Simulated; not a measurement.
Cs2InAgCl6:

```
CELL_PARAMETERS angstrom
0.00000 5.23450 5.23450
5.23450 0.00000 5.23450
5.23450 5.23450 0.00000
ATOMIC_POSITIONS crystal
Cs 0.75000 0.75000 0.75000
Cs 0.25000 0.25000 0.25000
In 0.00000 0.00000 0.00000
Ag 0.50000 0.50000 0.50000
Cl 0.76021 0.76021 0.23979
Cl 0.23979 0.23979 0.76021
Cl 0.76021 0.23979 0.76021
Cl 0.23979 0.76021 0.76021
Cl 0.23979 0.76021 0.23979
Cl 0.76021 0.23979 0.23979
```

```yaml
Program: an electronic-structure code
Task: single point
Functional: PBEsol
Potentials_or_basis: built-in PAW
Cutoff: "420 eV (not typed: the program's choice for these potentials)"
k_mesh: 5 × 5 × 5
Occupations: fermi-dirac, width 0.05 eV
Spin: no spin polarisation
```

On this cell: pressure -0.3 GPa; largest force 0.322 eV/Å; band gap on the k mesh 1.04 eV, direct.

The same run follows on a disturbed copy (atoms moved at random, drawn with an rms of 0.05 Å):

```xyz
10
Lattice="0.0000 5.2345 5.2345 5.2345 0.0000 5.2345 5.2345 5.2345 0.0000" Properties=species:S:1:pos:R:3 pbc="T T T"
Cs    7.8006    7.8806    7.8015
Cs    2.6412    2.6078    2.6419
In    0.0398    0.0001   -0.0292
Ag    5.1931    5.2265    5.2683
Cl    5.2549    5.1915    7.9635
Cl    5.2457    5.2613    2.5317
Cl    5.2116    7.9645    5.2475
Cl    7.9255    5.2424    5.2507
Cl    5.2454    2.4924    5.2497
Cl    2.5380    5.2474    5.2712
```

What changes?

The energy moves by +1.5 meV/atom; pressure -0.4 GPa; largest force 0.593 eV/Å; band gap on the k mesh 0.96 eV, direct.

Forces on the atoms (eV/Å):
```
Cs   0.044 -0.027  0.052
Cs  -0.015  0.011 -0.013
In  -0.413 -0.056  0.421
Ag   0.136  0.010 -0.106
Cl  -0.005  0.032 -0.390
Cl  -0.018 -0.030  0.116
Cl   0.020 -0.253  0.013
Cl  -0.060  0.001 -0.019
Cl  -0.008  0.335 -0.042
Cl   0.319 -0.022 -0.032
```

Stress tensor (GPa, compression positive):
```
-0.54 -0.04  0.02
-0.04 -0.21 -0.06
 0.02 -0.06 -0.34
```

Caveats: odd divisions of the mesh miss points on the zone boundary, where band edges often lie, so the gap on the mesh can be too wide; spin-orbit coupling is left out, which moves the levels of the heavy elements; the PAW data sets come from PBE, with cores solved anew for the run's functional, which leaves a small shift of forces and pressure.

Of two timed runs behind this (PBEsol single point; inputs of 10 atoms), the shorter took 1.1 s of wall time and the longer 9.3 s, on 4 threads of AMD EPYC 9R45 (Zen 5). Launch command: `dft run input.yaml --threads 4 --pin off --max-ram 11264MiB --backend cpu --events-out ev --progress --plain --runs-dir out`. The hosts were shared with other jobs. The program was a development build.
